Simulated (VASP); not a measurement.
# BaS3 (P-42_1m) in VASP: single point with PBEsol

Aim: the single point of BaS3 with PBEsol.

Program: VASP 6.6.1. These are calculated values, not measurements. Logs are shortened: lines on timing, memory, paths and dates and some standing lists are left out, and cuts for length are marked.

## Step 1: Starting point

The structure is tetragonal, space group P-42_1m (No. 113). Conventional cell: a = 6.952 Å, b = 6.952 Å, c = 4.216 Å, α = 90.00°, β = 90.00°, γ = 90.00°. Ba (site symmetry -4) has 12 S at 3.25 to 3.59 Å as nearest neighbours. Around S (site symmetry m) lie 1 S at 2.07 Å. S (site symmetry 2mm) is surrounded by 2 S at 2.07 Å.

The cell comes from a database or a generator and needn't be the stable form of this composition.

## Step 2: Single point, PBEsol

Input file INCAR:

```
  ALGO = Fast
  EDIFF = 1E-6
  ENCUT = 520
  GGA = PS
  ISIF = 2
  ISMEAR = 0
  LASPH = T
  LCHARG = T
  LELF = T
  LREAL = F
  LVHAR = T
  LWAVE = F
  NBANDS = 38
  NELM = 100
  PREC = Accurate
  SIGMA = 0.1
```

Input file KPOINTS:

```
k-points
0
Gamma
  4 4 4
```

Input file POSCAR:

```
BaS3
1.0
    6.9519550500      0.0000000000      0.0000000000
    0.0000000000      6.9519550500      0.0000000000
    0.0000000000      0.0000000000      4.2160114900
Ba S
2 6
Direct
    0.5000000000      0.5000000000      0.0000000000
    0.0000000000      0.0000000000      0.0000000000
    0.6778791300      0.8221208700      0.4751871600
    0.8221208700      0.3221208700      0.5248128400
    0.5000000000      0.0000000000      0.2115096000
    0.0000000000      0.5000000000      0.7884904000
    0.3221208700      0.1778791300      0.4751871600
    0.1778791300      0.6778791300      0.5248128400
```

Potentials or basis: VASP PAW PBE potentials, release 64 (Ba_sv, S).

Command:

```sh
> cat potpaw_PBE.64/Ba_sv/POTCAR potpaw_PBE.64/S/POTCAR > POTCAR
> mpirun -np 1 vasp_std > vasp.out
```

OUTCAR:

```text
EDIFF = 1E-6
   ENCUT = 520
   GGA = PS
   ISIF = 2
   ISMEAR = 0
   LASPH = T
   LREAL = F
   NELM = 100
   PREC = Accurate

 ion  position               nearest neighbor table
   1  0.500  0.500  0.000-   3 3.25   4 3.25   7 3.25   8 3.25   4 3.38   8 3.38   3 3.38   7 3.38
                             5 3.59   6 3.59   5 3.59   6 3.59
   2  0.000  0.000  0.000-   3 3.25   4 3.25   7 3.25   8 3.25   4 3.38   8 3.38   3 3.38   7 3.38
                             5 3.59   6 3.59   6 3.59   5 3.59
   3  0.678  0.822  0.475-   5 2.07   2 3.25   1 3.25   2 3.38   1 3.38
   4  0.822  0.322  0.525-   6 2.07   2 3.25   1 3.25   1 3.38   2 3.38
   5  0.500  0.000  0.212-   3 2.07   7 2.07   1 3.59   2 3.59   1 3.59   2 3.59
   6  0.000  0.500  0.788-   4 2.07   8 2.07   1 3.59   2 3.59   2 3.59   1 3.59
   7  0.322  0.178  0.475-   5 2.07   2 3.25   1 3.25   2 3.38   1 3.38
   8  0.178  0.678  0.525-   6 2.07   2 3.25   1 3.25   1 3.38   2 3.38

  LATTYP: Found a simple tetragonal cell.
 ALAT       =     6.9519550500
 C/A-ratio  =     0.6064497626

  Lattice vectors:

 A1 = (   6.9519550500,   0.0000000000,   0.0000000000)
 A2 = (   0.0000000000,   6.9519550500,   0.0000000000)
 A3 = (   0.0000000000,   0.0000000000,   4.2160114900)

Analysis of symmetry for initial positions (statically):
=====================================================================
 Subroutine PRICEL returns:
 Original cell was already a primitive cell.

 Routine SETGRP: Setting up the symmetry group for a
 simple tetragonal supercell.

 Subroutine GETGRP returns: Found  8 space group operations
 (whereof  4 operations were pure point group operations)
 out of a pool of 16 trial point group operations.

The static configuration has the point symmetry S_4 .
 The point group associated with its full space group is D_2d.

Analysis of symmetry for dynamics (positions and initial velocities):
=====================================================================
 Subroutine PRICEL returns:
 Original cell was already a primitive cell.

 Routine SETGRP: Setting up the symmetry group for a
 simple tetragonal supercell.

 Subroutine GETGRP returns: Found  8 space group operations
 (whereof  4 operations were pure point group operations)
 out of a pool of 16 trial point group operations.

The dynamic configuration has the point symmetry S_4 .
 The point group associated with its full space group is D_2d.

 Subroutine INISYM returns: Found  8 space group operations
 (whereof  4 operations are pure point group operations),
[... 109 lines left out ...]
   POTIM  = 0.5000    time-step for ionic-motion
   TEBEG  =    0.0;   TEEND  =   0.0 temperature during run
   PSTRESS=    0.0 pullay stress
   NELECT =      56.0000    total number of electrons
   NUPDOWN=      -1.0000    fix difference up-down
   EMIN   =  10.00;   EMAX   =-10.00  energy-range for DOS
   EFERMI =   0.00;   METHOD = LEGACY
   ISMEAR =     0;   SIGMA  =   0.10  broadening in eV -4-tet -1-fermi 0-gaus
   EFERMI_NEDOS =   21; number of points for ismear=-14 and -15
   IALGO  =     68    algorithm
   IMIX   =      4    mixing-type and parameters
     AMIX     =   0.40;   BMIX     =  1.00
     AMIX_MAG =   1.60;   BMIX_MAG =  1.00
  volume/ion in A,a.u.               =      25.47       171.88
  Fermi-wavevector in a.u.,A,eV,Ry     =   1.064385  2.011397 15.414264  1.132916
  Thomas-Fermi vector in A             =   2.199902
   LORBIT       =      0    0 simple, 1 ext, 2 COOP (PROOUT), +10 PAW based schemes
   GGA     = PS    functional components
   LHFCALC =     F    Hartree Fock is set to
   AEXX    =    0.0000 exact exchange contribution
   IVDW    =     0    specifies the selected vdW correction
   LEPSILON=     F    determine dielectric tensor
   LRPA    =     F    only Hartree local field effects (RPA)
 non-spin polarized calculation
 RMM-DIIS sequential band-by-band and
 Gauss-broadening in eV      SIGMA  =   0.10
  energy-cutoff  :      520.00
  volume of cell :      203.76
 maximum number of plane-waves:      5524
 NGX is ok and might be reduce to    54
   NGX = 25   NGY = 25   NGZ = 15

 number of electron      55.9999993 magnetization

 Free energy of the ion-electron system (eV)
  ---------------------------------------------------
  ext. energy  EPLUGINS =         0.00000000
  ---------------------------------------------------
  free energy    TOTEN  =       -39.54530181 eV

  energy without entropy =      -39.54530181  energy(sigma->0) =      -39.54530181

 E-fermi :   3.9519     XC(G=0):  -9.3754

 val. band max:        3.4450600921   @ k =   0.0000   0.0000   0.0000
 cond. band min:       4.7956808477   @ k =   0.0000   0.0000   0.0000
 fundamental gap:      1.3506207556
 Fermi energy:         3.9519469440

 k-point     1 :       0.0000    0.0000    0.0000
  band No.  band energies     occupation
      1     -23.6468      2.00000
      2     -23.6338      2.00000
      3     -12.2787      2.00000
      4     -12.0324      2.00000
      5     -10.0522      2.00000
      6     -10.0522      2.00000
[... 727 lines left out ...]
     37       8.9753      0.00000
     38       8.9968      0.00000

------------------------ aborting loop because EDIFF is reached ----------------------------------------

  FORCE on cell =-STRESS in cart. coord.  units (eV):
  Direction    XX          YY          ZZ          XY          YZ          ZX
  --------------------------------------------------------------------------------------
  -------------------------------------------------------------------------------------
  Total       -2.2596991     -2.2596991     -2.1873031      0.0000000     -0.0000000      0.0000000
  in kB      -17.7682842    -17.7682842    -17.1990264      0.0000000     -0.0000000      0.0000000
  external PRESSURE =     -17.5785316 kB  Pullay stress =       0.0000000 kB

 VOLUME and BASIS-vectors are now :
 -----------------------------------------------------------------------------
  energy-cutoff  :      520.00
  volume of cell :      203.76
      direct lattice vectors                 reciprocal lattice vectors
     6.951955050  0.000000000  0.000000000     0.143844428  0.000000000  0.000000000
     0.000000000  6.951955050  0.000000000     0.000000000  0.143844428  0.000000000
     0.000000000  0.000000000  4.216011490     0.000000000  0.000000000  0.237191004

 POSITION                                       TOTAL-FORCE (eV/Angst)
 -----------------------------------------------------------------------------------
      3.47598      3.47598      0.00000         0.000000      0.000000      0.000000
      0.00000      0.00000      0.00000         0.000000      0.000000      0.000000
      4.71259      5.71535      2.00339         0.097211     -0.097211      0.076972
      5.71535      2.23937      2.21262        -0.097211     -0.097211     -0.076972
      3.47598      0.00000      0.89173         0.000000      0.000000     -0.136859
      0.00000      3.47598      3.32428         0.000000      0.000000      0.136859
      2.23937      1.23661      2.00339        -0.097211      0.097211      0.076972
      1.23661      4.71259      2.21262         0.097211      0.097211     -0.076972
 -----------------------------------------------------------------------------------
    total drift:                               -0.000000     -0.000000      0.000000

  FREE ENERGIE OF THE ION-ELECTRON SYSTEM (eV)
  ---------------------------------------------------
  free  energy   TOTEN  =       -39.5453018145 eV

  energy  without entropy=      -39.5453018145  energy(sigma->0) =      -39.54530181
```

Wall time 3.4 min (1 thread of Intel Xeon Platinum 8375C at 2.90GHz (Ice Lake), shared host); peak memory 0.35 GiB.

Results:

```yaml
Free_energy: -39.5453 eV
Pressure: -1.8 GPa
Largest_force: 0.158 eV/Å
Band_gap_on_the_k_mesh: 1.35 eV, direct
```

Forces on the atoms (eV/Å):
```
Ba   0.000  0.000  0.000
Ba   0.000  0.000  0.000
S    0.097 -0.097  0.077
S   -0.097 -0.097 -0.077
S    0.000  0.000 -0.137
S    0.000  0.000  0.137
S   -0.097  0.097  0.077
S    0.097  0.097 -0.077
```

Levels at points of the mesh, in eV from the valence-band top:
```csv
k point,band 25,band 26,band 27,band 28,band 29,band 30,band 31,band 32
"(0.00, 0.00, 0.00)",-1.47,-1.40,0.00,0.00,1.35,1.39,2.79,2.79
"(0.50, 0.00, 0.00)",-1.39,-1.39,-0.22,-0.22,2.03,2.03,2.23,2.23
"(0.50, 0.50, 0.00)",-1.32,-1.32,-0.89,-0.89,1.78,1.78,2.18,2.18
"(0.00, 0.00, 0.50)",-1.72,-1.03,-0.59,-0.59,2.56,2.61,3.74,3.74
"(0.50, 0.00, 0.50)",-1.63,-1.63,-0.46,-0.46,2.75,2.75,2.80,2.80
"(0.50, 0.50, 0.50)",-1.40,-1.40,-0.47,-0.47,2.28,2.28,3.17,3.17
```

Caveat: the PAW data sets were made with another functional, which shifts forces and pressure a little; spin-orbit coupling is left out, which moves the levels of the heavy elements. Expect the measured gap to be larger: semilocal functionals such as PBEsol lack the derivative discontinuity.
